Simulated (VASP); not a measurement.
A run of VASP 6.6.1 is set up as follows.

INCAR

```
SYSTEM = SmO
  ADDGRID = .FALSE.
  ALGO = Normal
  EDIFF = 1E-8
  ENCUT = 900
  GGA = PE
  ISIF = 2
  ISMEAR = 0
  ISPIN = 2
  LASPH = .TRUE.
  LCHARG = .FALSE.
  LMAXMIX = 6
  LORBIT = 11
  LREAL = .FALSE.
  LWAVE = .FALSE.
  MAGMOM = 5 0
  NBANDS = 22
  NELM = 100
  PREC = Accurate
  SIGMA = 0.05
```

Contents of KPOINTS:

```
k-points
0
G
  13 13 13
  0 0 0
```

File POSCAR:

```
SmO
1.0
    0.0000000000      2.5160000000      2.5160000000
    2.5160000000      0.0000000000      2.5160000000
    2.5160000000      2.5160000000      0.0000000000
Sm O
1 1
Direct
    0.0000000000      0.0000000000      0.0000000000
    0.5000000000      0.5000000000      0.5000000000
```

Potentials or basis: VASP PAW PBE potentials, release 64 (Sm, O).

Launch:

```bash
$ cat potpaw_PBE.64/Sm/POTCAR potpaw_PBE.64/O/POTCAR > POTCAR
$ mpirun -np 1 vasp_std > vasp.out
```

**Question.** Predict the pressure.

**Answer.** 0.3 GPa.

**Question.** What does it give for the site moments?

**Answer.** Sm +5.50; O -0.10 μB.

**Question.** Predict the band gap on the k mesh.

**Answer.** None (metal or under the smearing width).

**Question.** What does it give for the net moment?

**Answer.** 5.88 μB per cell.

Caveat: the magnetic or orbital state may not be the lowest; spin-orbit coupling is left out, which moves the levels of the heavy elements; without U or exact exchange the f levels are misplaced, which can close gaps and shift moments and volumes. With open d or f shells a metallic result of PBE can be an artefact of self-interaction; +U or a hybrid may open a gap.

Cost: the PBE single point behind this (2 atoms in its input) took 10 min (wall time) on one MPI rank of Intel Xeon Platinum 8488C (Sapphire Rapids). The host was shared with other jobs, which can slow a run.
